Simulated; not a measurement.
**ZrSe₃: input and output**

Input file of the program:

```yaml
crystal:
  lattice:
    - [5.410254, 0.0, 0.0]
    - [0.0, 3.748353, 0.0]
    - [-1.229273, 0.0, 9.362512]
  atoms:
    - { symbol: Se, position: [0.762, 0.25, 0.554] }
    - { symbol: Se, position: [0.238, 0.75, 0.446] }
    - { symbol: Zr, position: [0.285, 0.25, 0.656] }
    - { symbol: Zr, position: [0.715, 0.75, 0.344] }
    - { symbol: Se, position: [0.456, 0.25, 0.174] }
    - { symbol: Se, position: [0.544, 0.75, 0.826] }
    - { symbol: Se, position: [0.888, 0.25, 0.169] }
    - { symbol: Se, position: [0.112, 0.75, 0.831] }
  symmetry: { tolerance: 0.0003 }
kpoints:
  mp_grid: { grid: [5, 7, 3], shift: [0, 0, 0] }
  band_path:
    path:
      - [0.0, 0.0, 0.0]
      - [0.0, 0.5, 0.0]
      - [0.0, 0.5, 0.5]
      - [0.0, 0.0, 0.5]
      - [0.0, 0.0, 0.0]
      - [-0.5, 0.0, 0.5]
      - [-0.5, 0.5, 0.5]
      - [0.0, 0.5, 0.0]
      - [-0.5, 0.5, 0.0]
      - [-0.5, 0.0, 0.0]
      - [0.0, 0.0, 0.0]
    npoints: 6
magnetization:
  spin_polarized: false
scf:
  occupations: { method: fermi_dirac, width: 0.0294 }
  lower_state_search: "off"
  max_iter: 200
hamiltonian:
  pseudopotentials: { kind: paw }
  xc: pbe
basis:
  ecutwfc: 420
  fft_grid_basis: typed
output:
  forces: true
  stress: true
  eigenvalues: true
  bader: true
  populations: true
  elf: true
  write_potential: true
  volumetric_format: npy
  dos:
    e_range: [-12, 8]
    de: 0.05
    projected: { site_lists: { Se: [Se], Zr: [Zr] } }
checkpoint:
  read: saved_state
```

The run starts from an earlier solution of this cell. 

Output (shortened):

```
Pseudopotentials: kind: paw
Pseudopotential: Se, paw, valence charge 16, recommended cutoff 420 eV (normal), Se.paw
Pseudopotential: Zr, paw, valence charge 12, recommended cutoff 420 eV (normal), Zr.paw
Functional definition: PBE
  exchange = pbe_x(kappa = kappa, mu = beta*pi^2/3)
  correlation = pbe_c(beta = beta)
Crystal: 8 atoms, lattice volume = 189.867 Å³
Basis set: ecut = 420 eV, 3689 PW (Γ), exchange–correlation on 80×54×128 points (8 copies of the dense FFT grid, shifted against one another)
Bands: 72, of which v1, the nominal top of the filled ones, is band 60 counted from 1 (59 counted from 0)
Symmetry: 4 space group operations
Space group: P21/m (ITA 11), of the structure as read, at distance tolerance 1.7e-3 Å
k-points: 32 of 105
Initial density: read from a saved state, or passed on in memory by an earlier SCF of this step, an earlier step, the calling program or the single point that the run made first
Functional: x = pbe(κ = 0.804, μ = 0.2195), c = pbe(β = 0.0667)
Free energy (F): -41190.5947 eV
Harris-Foulkes:  -41190.5947 eV  (|F-HF|=1.60e-7)
Internal energy: -41190.5947 eV  (E = F + TS)
E sigma→0 (E₀):  -41190.5947 eV
Entropy (-TS):    0.0000 eV (-0.000 meV/atom)
Fermi energy:    9.8946 eV
--- Per-component energies (eV) ---
  E_band       = -2454.0450
  E_kinetic    = 1381.5875
  E_local      = -16409.6961  (includes V_loc(G=0)·N_el)
  E_nonlocal   = -3416.2447
  E_hartree    = 7906.2196
  E_xc         = -952.7620
  E_vxc        = -976.4835  (∫ρ·V_xc dr)
  E_paw        = -17374.8112  (= ΣΔE_a)
  E_vpaw       = 1154.3548  (= ΣTr[D̂ρ^β])
  E_aug_tail   = -0.0035  (compensation charges beyond the density's cutoff)
  E_ewald      = -12324.8843
  E_smearing   =  0.0000  (= −TS)
--- Forces (eV/Å), atoms counted from 1 ---
  atom   1  Se     0.0296     0.0000     0.2133
  atom   2  Se    -0.0296     0.0000    -0.2133
  atom   3  Zr     0.0046     0.0000     0.0556
  atom   4  Zr    -0.0046     0.0000    -0.0556
  atom   5  Se    -0.3992     0.0000    -0.0909
  atom   6  Se     0.3992     0.0000     0.0909
  atom   7  Se     0.4112     0.0000    -0.1240
  atom   8  Se    -0.4112     0.0000     0.1240
--- Stress (GPa, compression-positive) ---
        3.3897       0.0000      -0.0318
        0.0000       2.6509       0.0000
       -0.0318       0.0000       3.2866
  P = ⅓ Tr σ = 3.1091 GPa (31.091 kbar)
```

Origin: a database entry at a rescaled volume.

Time and hardware: the run behind this (8 atoms in its input) took 1.7 min (wall time) on one thread (processor not recorded). The program was a development build.
